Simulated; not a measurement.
# How much do the gradients of LaSc3B4O12 depend on the method?

Cell: an entry of the Crystallography Open Database (COD) whose atoms were relaxed with PBE, the cell held.

Space group R32:H (No. 155); a = 9.8190, c = 7.9870 Å, γ = 120.00°.

| site | Wyckoff | site symmetry | x | y | z |
| --- | --- | --- | --- | --- | --- |
| La | 3a | 32 | 0.0000 | 0.0000 | 0.0000 |
| Sc | 9d | .2 | 0.1596 | 0.3333 | 0.3333 |
| B5 | 9e | .2 | 0.0000 | 0.5153 | 0.5000 |
| B8 | 3b | 32 | 0.0000 | 0.0000 | 0.5000 |
| O9 | 9e | .2 | 0.0000 | 0.3739 | 0.5000 |
| O12 | 9e | .2 | 0.1416 | 0.1416 | 0.5000 |
| O15 | 18f | 1 | 0.1378 | 0.6574 | 0.4866 |

One atom of each set is listed; the run and its k-mesh use a cell of 20 atoms with edges of 6.26, 6.26, 6.26 Å.

First run. All values are calculated (DFT, PBE, plane waves and PAW, scalar-relativistic, 420 eV cutoff, Γ-centred 4×4×4 k-points, Fermi–Dirac smearing 0.02 eV), not measured.

```json
{"site": "La", "V_zz (10²¹ V/m²)": "-16.93", "η": "0.00"}
{"site": "Sc", "V_zz (10²¹ V/m²)": "-3.86", "η": "0.69"}
{"site": "B5", "V_zz (10²¹ V/m²)": "2.45", "η": "0.06"}
{"site": "B8", "V_zz (10²¹ V/m²)": "2.41", "η": "0.00"}
{"site": "O9", "V_zz (10²¹ V/m²)": "5.79", "η": "0.76"}
{"site": "O12", "V_zz (10²¹ V/m²)": "-5.53", "η": "0.84"}
{"site": "O15", "V_zz (10²¹ V/m²)": "6.06", "η": "0.91"}
```

Second run. The same atoms and settings, except that the functional is r2SCAN and the cutoff is 500 eV.

Q: Given the first result, estimate the second.

A: 

```tsv
site	V_zz	η	change of V_zz
La	-17.45	0.00	-0.52
Sc	-3.89	0.71	-0.03
B5	2.59	0.05	+0.14
B8	2.56	0.00	+0.15
O9	5.97	0.73	+0.18
O12	-5.58	0.88	-0.05
O15	6.26	0.87	+0.20
```

The largest change of V_zz is on La, from -16.93 to -17.45. In per cent, |V_zz| changes by +3 on La, +1 on Sc, +6 on B, +1 to +3 on O (all sites that start above 0.5).

Without spin–orbit coupling (the program notes it for La) the gradients can shift by some per cent, and by up to a factor of two, as the program warns.
For the first run: At this cell the PBE pressure is 2.1 GPa (principal stresses up to 10 GPa in size), so it isn't the equilibrium cell of PBE.
For the second run: At this cell the principal stresses reach 8 GPa in size with r2SCAN, which can matter for small gradients. The largest force is 0.3 eV/Å, so the atoms aren't at the calculated equilibrium and relaxing them would move these values.

Timing: of two timed runs behind this (inputs of 20 atoms), the shorter needed 91 s of wall time and the longer 3 min, on one thread of Arm Neoverse V1. Launch command: `dft run input.yaml --threads 1 --pin off --max-ram 3072MiB --backend cpu --events-out ev --progress --plain --runs-dir out`. The hosts were shared, so the times are rough. The program was a development build.
